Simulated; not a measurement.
**Spin-resolved density of states of GdMg (Pm-3m)**

```
Gd Mg
1.0
     3.82400    0.00000    0.00000
     0.00000    3.82400    0.00000
     0.00000    0.00000    3.82400
Gd Mg
1 1
Direct
  0.00000 0.00000 0.00000
  0.50000 0.50000 0.50000
```

The source of the geometry is a structure as deposited in COD; atoms and cell stay fixed.

Functional, mesh and filling: PBE, 9×9×9 k mesh, Fermi–Dirac smearing of 0.05 eV. LAPW is all-electron LAPW. Site moments are integrated in spheres about the atoms. Start moments (μB): Gd1 7.2.

Task: Give the density of states by spin, smoothed by a Gaussian of 0.15 eV.

Result: 
| E − E_F (eV) | majority (states/eV/cell) | minority (states/eV/cell) |
| --- | --- | --- |
| -7.00 | 0.00 | 0.00 |
| -6.75 | 0.00 | 0.00 |
| -6.50 | 0.00 | 0.00 |
| -6.25 | 0.00 | 0.00 |
| -6.00 | 0.00 | 0.00 |
| -5.75 | 0.02 | 0.00 |
| -5.50 | 0.06 | 0.00 |
| -5.25 | 0.16 | 0.02 |
| -5.00 | 3.35 | 0.06 |
| -4.75 | 17.66 | 0.10 |
| -4.50 | 7.16 | 0.13 |
| -4.25 | 0.42 | 0.15 |
| -4.00 | 0.25 | 0.18 |
| -3.75 | 0.28 | 0.21 |
| -3.50 | 0.37 | 0.25 |
| -3.25 | 0.46 | 0.30 |
| -3.00 | 0.58 | 0.41 |
| -2.75 | 0.59 | 0.58 |
| -2.50 | 0.40 | 0.70 |
| -2.25 | 0.39 | 0.47 |
| -2.00 | 0.38 | 0.29 |
| -1.75 | 0.43 | 0.30 |
| -1.50 | 0.67 | 0.31 |
| -1.25 | 1.04 | 0.37 |
| -1.00 | 0.99 | 0.64 |
| -0.75 | 0.85 | 1.10 |
| -0.50 | 0.97 | 1.05 |
| -0.25 | 1.22 | 0.85 |
| 0.00 | 1.04 | 1.55 |
| 0.25 | 0.51 | 6.21 |
| 0.50 | 0.60 | 16.04 |
| 0.75 | 1.06 | 6.18 |
| 1.00 | 0.97 | 1.26 |
| 1.25 | 0.82 | 0.54 |
| 1.50 | 1.39 | 0.60 |
| 1.75 | 1.63 | 1.20 |
| 2.00 | 1.47 | 1.13 |
| 2.25 | 1.33 | 1.18 |
| 2.50 | 0.92 | 1.54 |
| 2.75 | 0.69 | 1.28 |
| 3.00 | 0.54 | 1.42 |
| 3.25 | 0.37 | 1.24 |
| 3.50 | 0.18 | 0.78 |
| 3.75 | 0.11 | 0.58 |
| 4.00 | 0.21 | 0.51 |
Site moments (μB): Gd1 7.40, Mg2 0.03. Cell moment 7.60 μB.

Löwdin populations of d and f shells (filled inner shells left out):

| shell | up | down |
| --- | --- | --- |
| Gd1 5d | 1.63 | 0.97 |
| Gd1 4f | 7.00 | 0.12 |

Without U a semilocal functional puts the f levels too near the Fermi level, which can change moments and the order of magnetic states; site and cell moments are spin moments. Spin–orbit coupling is left out although heavy atoms are present. With open f shells a run can end in a state that isn't the lowest. None of this fixes the real material's magnetic order: only patterns that fit the cell were computed, at zero temperature, with a functional that can overstate moments.

Cost: the run behind this (2 atoms in its input) took 21 s of wall time on one thread of Arm Neoverse V1, with a peak memory of 0.39 GiB. Command: `dft run input.yaml --threads 1 --pin off --max-ram 3072MiB --backend cpu --events-out ev --progress --plain --runs-dir out`. The host was shared, so the time is rough. The program was a development build.
